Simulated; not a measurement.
Input, command and steps of a relaxation.

```yaml
crystal:
  lattice:
    - [17.1464492138, 0.0, 0.0]
    - [0.0, 2.8577415356, 0.0]
    - [0.0, 0.0, 20.0829136749]
  atoms:
    - { symbol: Al, position: [0.0, 0.0, 0.0746903574] }
    - { symbol: Al, position: [0.0833333333, 0.5, 0.1753096426] }
    - { symbol: Al, position: [0.1666666667, 1.0, 0.0746903574] }
    - { symbol: Al, position: [0.25, 0.5, 0.1753096426] }
    - { symbol: Al, position: [0.3333333333, 1.0, 0.0746903574] }
    - { symbol: Al, position: [0.4166666667, 0.5, 0.1753096426] }
    - { symbol: Al, position: [0.5, 1.0, 0.0746903574] }
    - { symbol: Al, position: [0.5833333333, 0.5, 0.1753096426] }
    - { symbol: Al, position: [0.6666666667, 1.0, 0.0746903574] }
    - { symbol: Al, position: [0.75, 0.5, 0.1753096426] }
    - { symbol: Al, position: [0.8333333333, 0.0, 0.0746903574] }
    - { symbol: Al, position: [0.9166666667, 0.5, 0.1753096426] }
    - { symbol: Al, position: [0.0, 0.0, 0.2759289278] }
    - { symbol: Al, position: [0.0833333333, 0.5, 0.376548213] }
    - { symbol: Al, position: [0.1666666667, 1.0, 0.2759289278] }
    - { symbol: Al, position: [0.25, 0.5, 0.376548213] }
    - { symbol: Al, position: [0.3333333333, 1.0, 0.2759289278] }
    - { symbol: Al, position: [0.4166666667, 0.5, 0.376548213] }
    - { symbol: Al, position: [0.5, 1.0, 0.2759289278] }
    - { symbol: Al, position: [0.5833333333, 0.5, 0.376548213] }
    - { symbol: Al, position: [0.6666666667, 1.0, 0.2759289278] }
    - { symbol: Al, position: [0.75, 0.5, 0.376548213] }
    - { symbol: Al, position: [0.8333333333, 0.0, 0.2759289278] }
    - { symbol: Al, position: [0.9166666667, 0.5, 0.376548213] }
    - { symbol: Al, position: [0.0, 0.0, 0.4771674982] }
    - { symbol: Al, position: [0.1666666667, 1.0, 0.4771674982] }
basis:
  ecutwfc: 420
kpoints:
  mp_grid: { grid: [2, 12, 1] }
hamiltonian:
  xc: pbe
scf:
  occupations: { method: gaussian, width: 0.1 }
output:
  forces: true
  eigenvalues: true
  populations: true
relax:
  adjacent_minimum: "off"
  f_tol: 0.02
  max_steps: 45
  constraints: [{ sites: [0, 1, 2, 3, 4, 5, 6, 7, 8, 9, 10, 11] }]
efield:
  axis: 3
  dipole_correction: true
  ramp_width: 0.04
```

```bash
dft run input.yaml --threads 4 --pin off --max-ram 12288MiB --backend cpu --events-out ev --progress --plain --runs-dir out
```

Method: DFT PBE, scalar-relativistic, plane waves, PAW.

Of 3 frames 3 are shown, positions in Å and forces in eV/Å; the SCF threshold varies from step to step.

```xyz
26
Lattice="17.1464 0.0000 0.0000 0.0000 2.8577 0.0000 0.0000 0.0000 20.0829" Properties=species:S:1:pos:R:3:forces:R:3 pbc="T T T" step=1 free_energy_over_end_meV_per_atom=1.62
Al    0.0000    0.0000    1.5000    0.0340    0.0000   -0.0760
Al    1.4289    1.4289    3.5207    0.0000    0.0000    0.1370
Al    2.8577    2.8577    1.5000   -0.0340    0.0000   -0.0760
Al    4.2866    1.4289    3.5207    0.0320    0.0000    0.1180
Al    5.7155    2.8577    1.5000    0.0390    0.0000   -0.0790
Al    7.1444    1.4289    3.5207    0.0190    0.0000    0.0970
Al    8.5732    2.8577    1.5000    0.0050    0.0000   -0.1430
Al   10.0021    1.4289    3.5207    0.0000    0.0000    0.0880
Al   11.4310    2.8577    1.5000   -0.0050    0.0000   -0.1430
Al   12.8598    1.4289    3.5207   -0.0190    0.0000    0.0970
Al   14.2887    0.0000    1.5000   -0.0390    0.0000   -0.0790
Al   15.7176    1.4289    3.5207   -0.0320    0.0000    0.1180
Al    0.0000    0.0000    5.5415    0.0640    0.0000   -0.0330
Al    1.4289    1.4289    7.5622    0.0000    0.0000   -0.2020
Al    2.8577    2.8577    5.5415   -0.0640    0.0000   -0.0330
Al    4.2866    1.4289    7.5622    0.0570    0.0000    0.2170
Al    5.7155    2.8577    5.5415   -0.0580    0.0000   -0.0880
Al    7.1444    1.4289    7.5622   -0.0170    0.0000    0.0330
Al    8.5732    2.8577    5.5415   -0.0190    0.0000   -0.1040
Al   10.0021    1.4289    7.5622    0.0000    0.0000    0.0670
Al   11.4310    2.8577    5.5415    0.0190    0.0000   -0.1040
Al   12.8598    1.4289    7.5622    0.0170    0.0000    0.0330
Al   14.2887    0.0000    5.5415    0.0580    0.0000   -0.0880
Al   15.7176    1.4289    7.5622   -0.0570    0.0000    0.2170
Al    0.0000    0.0000    9.5829    0.1030    0.0000    0.0140
Al    2.8577    2.8577    9.5829   -0.1030    0.0000    0.0140
26
Lattice="17.1464 0.0000 0.0000 0.0000 2.8577 0.0000 0.0000 0.0000 20.0829" Properties=species:S:1:pos:R:3:forces:R:3 pbc="T T T" step=2 free_energy_over_end_meV_per_atom=0.12
Al    0.0000    0.0000    1.5000    0.0320    0.0000   -0.0570
Al    1.4289    1.4289    3.5207    0.0000    0.0000    0.1290
Al    2.8577    2.8577    1.5000   -0.0320    0.0000   -0.0570
Al    4.2866    1.4289    3.5207    0.0140    0.0000    0.0800
Al    5.7155    2.8577    1.5000    0.0410    0.0000   -0.0620
Al    7.1444    1.4289    3.5207   -0.0160    0.0000    0.0700
Al    8.5732    2.8577    1.5000    0.0000    0.0000   -0.1270
Al   10.0021    1.4289    3.5207    0.0000    0.0000    0.0310
Al   11.4310    2.8577    1.5000    0.0000    0.0000   -0.1270
Al   12.8598    1.4289    3.5207    0.0160    0.0000    0.0700
Al   14.2887    0.0000    1.5000   -0.0410    0.0000   -0.0620
Al   15.7176    1.4289    3.5207   -0.0140    0.0000    0.0800
Al    0.0011    0.0000    5.5467   -0.0190    0.0000    0.0100
Al    1.4289    1.4289    7.5225    0.0000    0.0000   -0.0560
Al    2.8567    2.8577    5.5467    0.0190    0.0000    0.0100
Al    4.2994    1.4289    7.6500    0.0230    0.0000    0.0480
Al    5.6896    2.8577    5.5395   -0.0230    0.0000    0.0160
Al    7.1400    1.4289    7.5650   -0.0090    0.0000   -0.0210
Al    8.5648    2.8577    5.5193    0.0060    0.0000    0.0210
Al   10.0021    1.4289    7.5674    0.0000    0.0000   -0.0160
Al   11.4394    2.8577    5.5193   -0.0060    0.0000    0.0210
Al   12.8642    1.4289    7.5650    0.0090    0.0000   -0.0210
Al   14.3146    0.0000    5.5395    0.0230    0.0000    0.0160
Al   15.7048    1.4289    7.6500   -0.0230    0.0000    0.0480
Al    0.0502    0.0000    9.6084   -0.0030    0.0000   -0.0190
Al    2.8076    2.8577    9.6084    0.0030    0.0000   -0.0190
26
Lattice="17.1464 0.0000 0.0000 0.0000 2.8577 0.0000 0.0000 0.0000 20.0829" Properties=species:S:1:pos:R:3:forces:R:3 pbc="T T T" step=3 free_energy_over_end_meV_per_atom=0.00
Al    0.0000    0.0000    1.5000    0.0330    0.0000   -0.0610
Al    1.4289    1.4289    3.5207    0.0000    0.0000    0.1540
Al    2.8577    2.8577    1.5000   -0.0330    0.0000   -0.0610
Al    4.2866    1.4289    3.5207    0.0170    0.0000    0.0750
Al    5.7155    2.8577    1.5000    0.0420    0.0000   -0.0640
Al    7.1444    1.4289    3.5207   -0.0270    0.0000    0.0900
Al    8.5732    2.8577    1.5000    0.0010    0.0000   -0.1310
Al   10.0021    1.4289    3.5207    0.0000    0.0000    0.0310
Al   11.4310    2.8577    1.5000   -0.0010    0.0000   -0.1310
Al   12.8598    1.4289    3.5207    0.0270    0.0000    0.0900
Al   14.2887    0.0000    1.5000   -0.0420    0.0000   -0.0640
Al   15.7176    1.4289    3.5207   -0.0170    0.0000    0.0750
Al   -0.0085    0.0000    5.5501    0.0020    0.0000   -0.0030
Al    1.4289    1.4289    7.4968    0.0000    0.0000    0.0030
Al    2.8662    2.8577    5.5501   -0.0020    0.0000   -0.0030
Al    4.3145    1.4289    7.6769    0.0000    0.0000   -0.0020
Al    5.6812    2.8577    5.5453    0.0050    0.0000   -0.0070
Al    7.1403    1.4289    7.5550    0.0030    0.0000    0.0030
Al    8.5650    2.8577    5.5202    0.0020    0.0000   -0.0040
Al   10.0021    1.4289    7.5602    0.0000    0.0000    0.0090
Al   11.4392    2.8577    5.5202   -0.0020    0.0000   -0.0040
Al   12.8639    1.4289    7.5550   -0.0030    0.0000    0.0030
Al   14.3230    0.0000    5.5453   -0.0050    0.0000   -0.0070
Al   15.6897    1.4289    7.6769    0.0000    0.0000   -0.0020
Al    0.0579    0.0000    9.5942   -0.0010    0.0000    0.0030
Al    2.7999    2.8577    9.5942    0.0010    0.0000    0.0030
```

It took 71 s on 4 threads of Arm Neoverse V2 (shared host), peak memory 1.9 GiB.